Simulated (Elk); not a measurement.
# Ag (Fm-3m) in Elk: further runs

The runs below take Ag through band structure, equation of state, with WC.

All numbers are computed with Elk 11.2.3 (patched build); they aren't measurements. Logs are shortened: lines on timing, memory, paths and dates and some standing lists are left out, and cuts for length are marked.

## Step 1: The crystal as given

The structure is cubic, space group Fm-3m (No. 225). Conventional cell: a = 4.085 Å, b = 4.085 Å, c = 4.085 Å, α = 90.00°, β = 90.00°, γ = 90.00°. Around Ag (site symmetry m-3m) lie 12 Ag at 2.89 Å.

## Step 2: Band structure, WC

elk.in

```
tasks
  0
  21

xctype
  26

rgkmax
  8.0

gmaxvr
  14.0

lmaxapw
  9

lmaxo
  8

nrmtscf
  1.5

nempty
  8

epspot
  1e-06

epsengy
  1e-05

maxscl
  120

stype
  3

swidth
  0.001837466

tforce
  .true.

plot1d
  10 80
  0.0 0.0 0.0
  0.5 0.0 0.5
  0.5 0.25 0.75
  0.375 0.375 0.75
  0.0 0.0 0.0
  0.5 0.5 0.5
  0.625 0.25 0.625
  0.5 0.25 0.75
  0.5 0.5 0.5
  0.375 0.375 0.75

sppath
  './'

avec
  0.00000000000 3.86023804108 3.86023804108
  3.86023804108 0.00000000000 3.86023804108
  3.86023804108 3.86023804108 0.00000000000

atoms
  1
  'Ag.in'
  1
  0.0000000000 0.0000000000 0.0000000000   0.000 0.000 0.000

ngridk
  11 11 11
```

Ag.in

```
 'Ag'                                       : spsymb
 'silver'                                   : spname
  -47.0000                                  : spzn
   196631.6998                              : spmass
  0.291730E-06    2.6000    45.2731    600    : rminsp, rmt, rmaxsp, nrmt
  15                                        : nstsp
   1   0   1   2.00000  T                   : nsp, lsp, ksp, occsp, spcore
   2   0   1   2.00000  T
   2   1   1   2.00000  T
   2   1   2   4.00000  T
   3   0   1   2.00000  T
   3   1   1   2.00000  T
   3   1   2   4.00000  T
   3   2   2   4.00000  T
   3   2   3   6.00000  T
   4   0   1   2.00000  F
   4   1   1   2.00000  F
   4   1   2   4.00000  F
   4   2   2   4.00000  F
   4   2   3   6.00000  F
   5   0   1   1.00000  F
   1                                        : apword
    0.1500   0  F                           : apwe0, apwdm, apwve
   0                                        : nlx
   6                                        : nlorb
   0   2                                    : lorbl, lorbord
    0.1500   0  F                           : lorbe0, lorbdm, lorbve
    0.1500   1  F
   1   2                                    : lorbl, lorbord
    0.1500   0  F                           : lorbe0, lorbdm, lorbve
    0.1500   1  F
   2   2                                    : lorbl, lorbord
    0.1500   0  F                           : lorbe0, lorbdm, lorbve
    0.1500   1  F
   0   2                                    : lorbl, lorbord
    0.1500   0  F                           : lorbe0, lorbdm, lorbve
   -3.4920   0  T
   1   2                                    : lorbl, lorbord
    0.1500   0  F                           : lorbe0, lorbdm, lorbve
   -2.0961   0  T
   2   2                                    : lorbl, lorbord
    0.1500   0  F                           : lorbe0, lorbdm, lorbve
   -0.2735   0  T
```

Potentials or basis: APW+lo.

On the command line:

```bash
OMP_NUM_THREADS=2 elk
```

INFO.OUT:

```text
┌─────────────────────────┐
│ Elk code version 11.2.3 │
└─────────────────────────┘

All units are atomic (Hartree, Bohr, etc.)

┌─────────────────────────────────────────────────┐
│ Ground-state run starting from atomic densities │
└─────────────────────────────────────────────────┘

Lattice vectors :
   0.000000000       3.860238041       3.860238041
   3.860238041       0.000000000       3.860238041
   3.860238041       3.860238041       0.000000000

Reciprocal lattice vectors :
 -0.8138339191      0.8138339191      0.8138339191
  0.8138339191     -0.8138339191      0.8138339191
  0.8138339191      0.8138339191     -0.8138339191

Unit cell volume      :    115.0461936
Brillouin zone volume :    2.156092311

Muffin-tin inner radius fraction :   0.1000000000E-01

Nuclei treated as point charges

Species : 1 (Ag)
 parameters loaded from : Ag.in
 name : silver
 nuclear charge    :   -47.00000000
 electronic charge :    47.00000000
 atomic mass :    196631.6998
 muffin-tin radius :    2.600000000
 number of radial points in muffin-tin :    897
 inner part over the whole radius :   0.9903506966E-02
 number on inner part of muffin-tin    :    645
 approximate nuclear radius :   0.8648227117E-04
 number of mesh points to nuclear radius :    334
 atomic positions (lattice), magnetic fields (Cartesian) :
  1 :   0.00000000  0.00000000  0.00000000    0.00000000  0.00000000  0.00000000

Total number of atoms per unit cell :    1
Total muffin-tin volume :    73.62217664
 ratio of muffin-tin to unit cell volume :   0.6399357886

Spin treatment :
 spin-unpolarised

Number of Bravais lattice symmetries :   48
Number of crystal symmetries         :   48
Crystal has inversion symmetry
Real symmetric eigensolver will be used

k-point grid :     11    11    11
k-point offset :    0.000000000       0.000000000       0.000000000
k-point set is reduced with full crystal symmetry group
Total number of k-points :       56

Muffin-tin radius times maximum |G+k| :    8.000000000
 using average radius
Maximum |G+k| for APW functions       :    3.076923077
Maximum (1/2)|G+k|²                   :    4.733727811
Maximum |G| for potential and density :    14.00000000
Constant for pseudocharge density :    9
 order of it for each species :   16
 order of it for pair densities of each species (exact exchange by exxq0 0: 18) :   13
Radial integration step length :    1
[... 51 lines left out ...]
 core electron kinetic       :      5365.7617588182
 Coulomb                     :     -10726.760780520
 Coulomb potential           :     -8554.5897954261
 nuclear-nuclear             :     -655.91552991541
 electron-nuclear            :     -11607.673106360
 Madelung                    :     -6449.4658828073
 xc potential                :     -191.70038427106
 exchange                    :     -145.98225862983
 correlation                 :     -2.5217301049142
 electron entropic           :    -0.87463493745968E-04
 total energy                :     -5316.7693144013
[... 9 lines left out ...]
Charges :
 core                        :    28.00000000
 valence                     :    19.00000000
 interstitial                :    1.116370855
 muffin-tins (core leakage)
  species : 1 (Ag)
   atom 1                    :    45.88362915     ( -0.1153491240E-05)
 total in muffin-tins        :    45.88362915
 total calculated charge     :    47.00037074
 total charge                :    47.00000000
 error                       :   0.3707430197E-03

┌─────────────────┐
│ Loop number : 2 │
└─────────────────┘

Energies :
 Fermi                       :     0.11325818445085
 sum of occupied eigenvalues :     -3187.8173057061
 electron kinetic            :      5558.5642054191
 core electron kinetic       :      5365.7354459725
 Coulomb                     :     -10726.881503348
 Coulomb potential           :     -8554.5031589943
 nuclear-nuclear             :     -655.91552991541
 electron-nuclear            :     -11608.003315321
 Madelung                    :     -6449.6299238507
 xc potential                :     -191.87835213085
 exchange                    :     -145.99065102602
 correlation                 :     -2.5217574169680
 electron entropic           :    -0.86600045190840E-04
 total energy                :     -5316.8297929719
[... 9 lines left out ...]
Charges :
 core                        :    28.00000000
 valence                     :    19.00000000
 interstitial                :    1.113386871
 muffin-tins (core leakage)
  species : 1 (Ag)
   atom 1                    :    45.88661313     ( -0.1153494523E-05)
 total in muffin-tins        :    45.88661313
 total calculated charge     :    47.00037028
 total charge                :    47.00000000
 error                       :   0.3702826206E-03

RMS change in Kohn-Sham potential (target) :   0.1202485342     (  0.1000000000E-05)
Absolute change in total energy (target)   :   0.6047857060E-01 (  0.1000000000E-04)

[... 13 loops left out; their totals and residuals stand in TOTENERGY.OUT and RMSDVS.OUT ...]

┌──────────────────┐
│ Loop number : 16 │
└──────────────────┘

Energies :
 Fermi                       :     0.25150706975373
 sum of occupied eigenvalues :     -3183.3121331429
 electron kinetic            :      5562.4416821724
 core electron kinetic       :      5365.5227210977
 Coulomb                     :     -10730.272271463
 Coulomb potential           :     -8550.9282684119
 nuclear-nuclear             :     -655.91552991541
 electron-nuclear            :     -11618.438602711
 Madelung                    :     -6454.8081372575
 xc potential                :     -194.82554690342
 exchange                    :     -146.27038589162
 correlation                 :     -2.5226837992220
 electron entropic           :    -0.98304693395093E-04
 total energy                :     -5316.6237572866
[... 9 lines left out ...]
Charges :
 core                        :    28.00000000
 valence                     :    19.00000000
 interstitial                :    1.001439784
 muffin-tins (core leakage)
  species : 1 (Ag)
   atom 1                    :    45.99856022     ( -0.1153540268E-05)
 total in muffin-tins        :    45.99856022
 total calculated charge     :    47.00034961
 total charge                :    47.00000000
 error                       :   0.3496097655E-03

RMS change in Kohn-Sham potential (target) :   0.6413590700E-08 (  0.1000000000E-05)
Absolute change in total energy (target)   :   0.3547035703E-05 (  0.1000000000E-04)

Convergence targets achieved

┌──────────────────┐
│ Loop number : 17 │
└──────────────────┘

Energies :
 Fermi                       :     0.25150707042565
 sum of occupied eigenvalues :     -3183.3121331675
 electron kinetic            :      5562.4416821606
 core electron kinetic       :      5365.5227210397
 Coulomb                     :     -10730.272271478
 Coulomb potential           :     -8550.9282684537
 nuclear-nuclear             :     -655.91552991541
 electron-nuclear            :     -11618.438602733
 Madelung                    :     -6454.8081372513
 xc potential                :     -194.82554687439
 exchange                    :     -146.27038589173
 correlation                 :     -2.5226837989387
 electron entropic           :    -0.98304696576609E-04
 total energy                :     -5316.6237573128
[... 9 lines left out ...]
Charges :
 core                        :    28.00000000
 valence                     :    19.00000000
 interstitial                :    1.001439780
 muffin-tins (core leakage)
  species : 1 (Ag)
   atom 1                    :    45.99856022     ( -0.1153539248E-05)
 total in muffin-tins        :    45.99856022
 total calculated charge     :    47.00034961
 total charge                :    47.00000000
 error                       :   0.3496097641E-03

┌──────────────────────────────┐
│ Self-consistent loop stopped │
└──────────────────────────────┘

Wrote STATE.OUT

Warning : forces can be off the total's slope at a low rgkmax or by a GGA

Forces :
 species :    1 (Ag)
  atom :    1
   Hellmann-Feynman          :     0.00000000    0.00000000    0.00000000
   IBS                       :    -0.00000000   -0.00000000   -0.00000000
   total force               :     0.00000000    0.00000000    0.00000000
   total magnitude           :     0.00000000
```

stdout:

```text
┌─────────────────────────────────┐
│ Elk code version 11.2.3 started │
└─────────────────────────────────┘

Info(readinput): the functional depends on the density's gradient
 twice the muffin-tin radial points are taken where nrmtscf is not given

┌──────────────────┐
│ Current task : 0 │
└──────────────────┘

┌───────────────────┐
│ Current task : 21 │
└───────────────────┘

Info(bandstr):
 Band structure plot written to BAND_Sss_Aaaaa.OUT
 for all species and atoms

 Columns in the file are :
  distance, eigenvalue, total atomic character, l character (l = 0...3)

 Fermi energy is at zero in plot

 Vertex location lines written to BANDLINES.OUT

┌──────────────────┐
│ Elk code stopped │
└──────────────────┘
```

BANDLINES.OUT:

```text
0.000000000      -5.823117343
   0.000000000       3.925513106

  0.8138339191      -5.823117343
  0.8138339191       3.925513106

   1.220750879      -5.823117343
   1.220750879       3.925513106

   1.508484620      -5.823117343
   1.508484620       3.925513106

   2.371685845      -5.823117343
   2.371685845       3.925513106

   3.076486693      -5.823117343
   3.076486693       3.925513106

   3.574856152      -5.823117343
   3.574856152       3.925513106

   3.862589894      -5.823117343
   3.862589894       3.925513106

   4.438057377      -5.823117343
   4.438057377       3.925513106

   4.936426836      -5.823117343
   4.936426836       3.925513106
```

Run time: 8.5 s. Hardware: 2 threads of Arm Neoverse V1, shared host; peak memory 0.09 GiB.

Results:

| Property | Result |
| --- | --- |
| Free energy | -144672.7026 eV |
| Band gap along the path | none (metal or under the smearing width) |
| Density of states at the Fermi level | 0.34 states/eV per cell |

Levels at the corners of the path, in eV from the Fermi level:
```
point  band 7  band 8  band 9  band 10  band 11  band 12
    Γ   -4.98   -4.98   -3.92    -3.92    17.15    20.54
    X   -3.15   -2.91   -2.91     1.33     6.50    10.56
    W   -5.25   -3.92   -2.90     5.72     5.72     6.75
    K   -4.26   -3.70   -3.19     4.05     5.01     6.91
    Γ   -4.98   -4.98   -3.92    -3.92    17.15    20.54
    L   -4.99   -3.11   -3.11    -0.67     3.36    16.03
    U   -4.26   -3.70   -3.19     4.05     5.01     6.91
    W   -5.25   -3.92   -2.90     5.72     5.72     6.75
    L   -4.99   -3.11   -3.11    -0.67     3.36    16.03
    K   -4.26   -3.70   -3.19     4.05     5.01     6.91
```

[end of part 1 of 2]
